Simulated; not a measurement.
**BaF$_{2}$: tetragonal deformation path**

The calculation used an electronic-structure code, DFT r2SCAN, scalar-relativistic, plane waves, PAW. Settings: plane waves to 500 eV, k-mesh 8×8×8 (Γ-centred), Gaussian smearing 0.05 eV. No spin polarisation. Energies are free energies at this smearing, counted from the undisturbed cell; pressure is positive in compression.

Zero of the scan (as given, not relaxed at this level; it stands at -0.2 GPa):

```
Ba F
1.0
     0.00000    3.10005    3.10005
     3.10005    0.00000    3.10005
     3.10005    3.10005    0.00000
Ba F
1 2
Direct
  0.00000 0.00000 0.00000
  0.25000 0.25000 0.25000
  0.75000 0.75000 0.75000
```

At fixed volume and fractional coordinates, lengths along (0.000, 0.000, 1.000) are scaled against those across it; ρ is that ratio over its starting value.

```csv
ρ,ΔE (meV/atom)
0.650,449.3
0.707,269.9
0.780,130.0
0.850,53.9
0.920,14.1
0.960,3.4
1.000,0.0
1.050,5.0
1.100,19.4
1.200,75.6
1.300,168.3
1.414,319.9
1.500,467.2
```

Task: Predict the pressure (GPa) at each point.

Result:
| ρ | pressure (GPa) |
| --- | --- |
| 0.650 | -1.5 |
| 0.707 | -1.6 |
| 0.780 | -1.2 |
| 0.850 | -0.7 |
| 0.920 | -0.3 |
| 0.960 | -0.2 |
| 1.000 | -0.2 |
| 1.050 | -0.2 |
| 1.100 | -0.4 |
| 1.200 | -1.1 |
| 1.300 | -2.0 |
| 1.414 | -3.2 |
| 1.500 | -4.1 |

Time and hardware: 13 of the runs behind this (r2SCAN single point; inputs of 3 atoms) took 6.8 to 13 s of wall time each (median 11 s), on one thread of Arm Neoverse V1. Launch command: `dft run input.yaml --threads 1 --pin off --max-ram 2560MiB --backend cpu --events-out ev --progress --plain --runs-dir out`. The hosts were shared, so the times are rough. The program was a development build.
